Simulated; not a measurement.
How far is PAW off for MnIr?

```xyz
2
Lattice="2.6629 0.0000 0.0000 0.0000 2.6629 0.0000 0.0000 0.0000 3.6644" Properties=species:S:1:pos:R:3 pbc="T T T"
Mn    1.3315    1.3315    1.8322
Ir    0.0000    0.0000    0.0000
```

Atom numbers follow the list: Mn1, Ir2.

The cell is the one relaxed in the Materials Project (mp-2728), not relaxed further here; entries there can be hypothetical.

Other magnetic orders may lie lower; this is the state that the run reached.

No spin–orbit coupling, which matters for the heavy atoms here.

Methods: DFT, PBEsol, PAW with the program's default frozen-core files, scalar-relativistic; DFT, PBEsol, all-electron LAPW, scalar-relativistic.

For PAW: a Γ-centred 4×4×3 k mesh, Fermi–Dirac smearing of 0.03 eV, cutoff 420 eV, spin-polarised from start moments Mn1 4 μB; the PAW files were made with PBE, and the program remakes their frozen cores for this functional; the mesh is coarse along some axis. LAPW targets a basis error of 1 meV/atom. The runs share mesh, smearing and spin set-up. Plane-wave (PAW) pressures include the program's estimate of the Pulay term.

Stress and pressure are positive in compression.

PAW results:

```
               quantity     PAW
         pressure (GPa)   -9.85
        stress xx (GPa)  -12.08
        stress zz (GPa)   -5.41
moment of the cell (μB)   1.833
```

**Question.** What does all-electron LAPW give for the same quantities?

**Answer.** 
```
               quantity    LAPW
         pressure (GPa)   -9.86
        stress xx (GPa)  -12.10
        stress zz (GPa)   -5.39
moment of the cell (μB)   1.833
```

Time and hardware: of two timed runs behind this (inputs of 2 atoms), the shorter took 4 s of wall time and the longer 25 s, on one thread of Intel Xeon Platinum 8375C (Ice Lake). Launch command: `dft run input.yaml --threads 1 --pin off --max-ram 3072MiB --backend cpu --events-out ev --progress --plain --runs-dir out`. The hosts were shared, so the times are rough. The program was a development build.
